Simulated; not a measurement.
# LiPb: further runs on the relaxed cell

The task here is to estimate one member of a computed series from the others.

Computed with an electronic-structure code (DFT PBEsol, scalar-relativistic, plane waves, PAW, unless a step's input says otherwise).

1 further run of the same task is left out (set aside as unsound or not needed).

## The system as given

It takes space group Pm-3m (No. 221, cubic). The conventional cell has a = 3.515 Å, b = 3.515 Å, c = 3.515 Å, α = 90.00°, β = 90.00°, γ = 90.00°. Li (site symmetry m-3m) is surrounded by 8 Pb at 3.04 Å. Pb (site symmetry m-3m) has 8 Li at 3.04 Å as nearest neighbours.

As a file:

```xyz
2
Lattice="3.5151 0.0000 0.0000 0.0000 3.5151 0.0000 0.0000 0.0000 3.5151" Properties=species:S:1:pos:R:3 pbc="T T T"
Li    1.7575    1.7575    1.7575
Pb    0.0000    0.0000    0.0000
```

This cell was relaxed beforehand with the same method: volume 21.72 Å³/atom, gap on the mesh none (metal).

The first run:

input.yaml reads:

```yaml
crystal:
  lattice:
    - [3.5150948841, 0.0, 0.0]
    - [0.0, 3.5150948841, 0.0]
    - [0.0, 0.0, 3.5150948841]
  atoms:
    - { symbol: Li, position: [0.5, 0.5, 0.5] }
    - { symbol: Pb, position: [0.0, 0.0, 0.0] }
basis:
  ecutwfc: 420
kpoints:
  mp_grid: { grid: [12, 12, 12] }
  band_path:
    path:
      - [[0.0, 0.0, 0.0], [0.0, 0.5, 0.0], [0.5, 0.5, 0.0], [0.0, 0.0, 0.0], [0.5, 0.5, 0.5], [0.0, 0.5, 0.0]]
      - [[0.5, 0.5, 0.5], [0.5, 0.5, 0.0]]
    npoints: 14
hamiltonian:
  xc: pbesol
scf:
  occupations: { method: gaussian, width: 0.1 }
  n_extra_bands: 6
output:
  forces: true
  stress: true
  eigenvalues: true
  populations: true
  dos: { projected: true, de: 0.02, nscf_kmesh: { grid: [18, 18, 18] } }
  bader: true
  write_density: true
  write_potential: true
  elf: true
  volumetric_format: npy
```

Started as:

```sh
$ dft run input.yaml --threads 1 --pin off --max-ram 2560MiB --backend cpu --events-out ev --progress --plain --runs-dir out
```

Steps of the session up to this table: Electronic structure at the relaxed geometry; Volume × 0.97; Volume × 1.03; The cell scaled to 0.94 of its volume; The cell scaled to 1.06 of its volume.

One of the session's tables, all rows but one given; the rest of the session is left out.

It belongs to the step «Energy against volume». 

| volume (Å³/atom) | energy above the lowest point (meV/atom) | pressure (GPa) |
| --- | --- | --- |
| 20.413 | 9.8 | 2.58 |
| 21.065 | ? | ? |
| 21.716 | 0.0 | 0.00 |
| 22.368 | 2.2 | -1.01 |
| 23.019 | 8.1 | -1.86 |

Q: Estimate the row for volume (Å³/atom) = 21.065 from the others.

Worked estimate for «energy above the lowest point (meV/atom)». A straight line through the neighbours (20.413, 9.8) and (21.716, 0.0) gives 9.8 + (0.0 − 9.8) × (21.065 − 20.413) / (21.716 − 20.413) = 4.9; a parabola fitted to 3 rows on both sides gives 2.5.

The run gave: energy above the lowest point (meV/atom): 2.3; pressure (GPa): 1.18. In «energy above the lowest point (meV/atom)» the line misses by +2.6 and the parabola by +0.2.

Run times: 5 of the runs behind this (PBEsol single point; inputs of 2 atoms) took 2.7 to 19 s of wall time each (median 2.8 s), on one thread of Arm Neoverse V1. The hosts were shared, so the times are rough. The program was a development build.
